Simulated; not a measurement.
What a change of settings does to a run on TlBiS$_{2}$

The cell comes from COD entry 2209681, which wasn't checked; take it as a given geometry. The listed cell was then made from it by scaling, straining or moving an atom.

First run: DFT, r2SCAN, PAW with the program's default frozen-core files, scalar-relativistic.

Command: `dft run input.yaml --threads 1 --pin off --max-ram 3072MiB --backend cpu --events-out ev --progress --plain --runs-dir out` The run took about 88 s on 1 thread of a shared machine.

```yaml
crystal:
  lattice:
    - [2.0101596744, 1.1605662291, 7.14183579]
    - [-2.0101596744, 1.1605662291, 7.14183579]
    - [0.0, -2.3211324583, 7.14183579]
  atoms:
    - { symbol: Tl, position: [0.5, 0.5, 0.5] }
    - { symbol: Bi, position: [0.0, 0.0, 0.0] }
    - { symbol: S, position: [0.2624, 0.2624, 0.2624] }
    - { symbol: S, position: [0.7376, 0.7376, 0.7376] }
kpoints:
  mp_grid: { grid: [7, 7, 7] }
scf:
  occupations: { method: fermi_dirac, width: 0.02 }
hamiltonian:
  xc: r2scan
  pseudopotentials: { kind: paw }
output:
  forces: true
  stress: true
  efg: { contact_densities: true }
relax:
  f_tol: 0.005
  max_steps: 80
  cell: {}
```

Result: converged; relaxed volume 27.281 Å³/atom; 37 SCF iterations in all.

No spin–orbit coupling, which matters for the heavy atoms here.

The input is then changed:

```diff
@@ -10,5 +10,5 @@
     - { symbol: S, position: [0.7376, 0.7376, 0.7376] }
 kpoints:
-  mp_grid: { grid: [7, 7, 7] }
+  mp_grid: { grid: [4, 4, 4] }
 scf:
   occupations: { method: fermi_dirac, width: 0.02 }
@@ -21,6 +21,7 @@
   efg: { contact_densities: true }
 relax:
-  f_tol: 0.005
+  f_tol: 0.05
   max_steps: 80
   cell: {}
+  max_displacement: 0.5
```

**Question.** Predict the outcome of the changed run.

**Answer.** It converged; energy at zero smearing -0.4 meV/atom from the first run; relaxed volume 27.231 Å³/atom; 43 SCF iterations in all.
